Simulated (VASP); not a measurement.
**A VASP 6.6.1 single-point calculation on LiC**

INCAR

```
EDIFF = 0.0001
SIGMA = 0.02
LCHARG = .FALSE.
ISIF = 2
LREAL = .FALSE.
NELM = 120
ENCUT = 520
NBANDS = 15
IBRION = -1
GGA = PE
LWAVE = .FALSE.
NSW = 0
LASPH = .TRUE.
ISMEAR = -1
PREC = Accurate
```

KPOINTS

```
KPOINTS created by Atomic Simulation Environment
0
Gamma
8 8 8
0 0 0
```

POSCAR

```
Li C
 1.0000000000000000
    -1.8108172595000001    2.4109782413000000    2.6788736832000000
     1.8108172595000001   -2.4109782413000000    2.6788736832000000
     1.8108172595000001    2.4109782413000000   -2.6788736832000000
 Li  C
   2   2
Cartesian
 -0.0000000000000002  2.4109782413000000  1.2791397470893540
  1.8108172594999996 -0.0000000000000002  1.3997339361106462
 -0.0000000000000000  4.1972660772178054 -0.0000000000000002
 -0.0000000000000000  0.6246904053821948  0.0000000000000000
```

The recommended PBE PAW datasets give the neutral cell 14 valence electrons.

Command

```
mpirun -np 1 vasp_std
```

Question: How does this run end, and what does it give?

Answer: It converged. Results: gap between bands v and c on the k mesh 3.34 eV; least direct gap on the k mesh 3.65 eV; pressure 1.1 GPa; largest force 0.79 eV/Å. Band v is the last that the valence electrons fill when counted band by band, and c is the next.

OSZICAR

```
N       E                     dE             d eps       ncg     rms          rms(c)
DAV:   1     0.422351275610E+02    0.42235E+02   -0.59314E+03  2850   0.918E+02
DAV:   2    -0.170621568226E+02   -0.59297E+02   -0.56249E+02  3685   0.201E+02
DAV:   3    -0.247444705537E+02   -0.76823E+01   -0.76235E+01  5549   0.459E+01
DAV:   4    -0.248595773933E+02   -0.11511E+00   -0.11510E+00  3482   0.819E+00
DAV:   5    -0.248612552593E+02   -0.16779E-02   -0.16778E-02  4209   0.805E-01    0.805E+00
DAV:   6    -0.224606254445E+02    0.24006E+01   -0.26420E+00  3347   0.952E+00    0.360E+00
DAV:   7    -0.222481529749E+02    0.21247E+00   -0.99101E-01  3816   0.589E+00    0.171E+00
DAV:   8    -0.222684331751E+02   -0.20280E-01   -0.12104E-01  3426   0.208E+00    0.423E-01
DAV:   9    -0.222614238899E+02    0.70093E-02   -0.17299E-02  3620   0.772E-01    0.143E-01
DAV:  10    -0.222623504986E+02   -0.92661E-03   -0.18119E-03  3498   0.262E-01    0.359E-02
DAV:  11    -0.222624268640E+02   -0.76365E-04   -0.38976E-04  3613   0.117E-01
   1 F= -.22262427E+02 E0= -.22262427E+02  d E =-.147330E-13
```

On sound settings PBE gives a gap of 3.34 eV on its mesh and a pressure of 1.2 GPa for the intended cell.

The VASP run behind this (4 atoms in its input) needed 40 s of wall time on one MPI rank of Intel Xeon Platinum 8488C. The host was shared, so the time is rough.
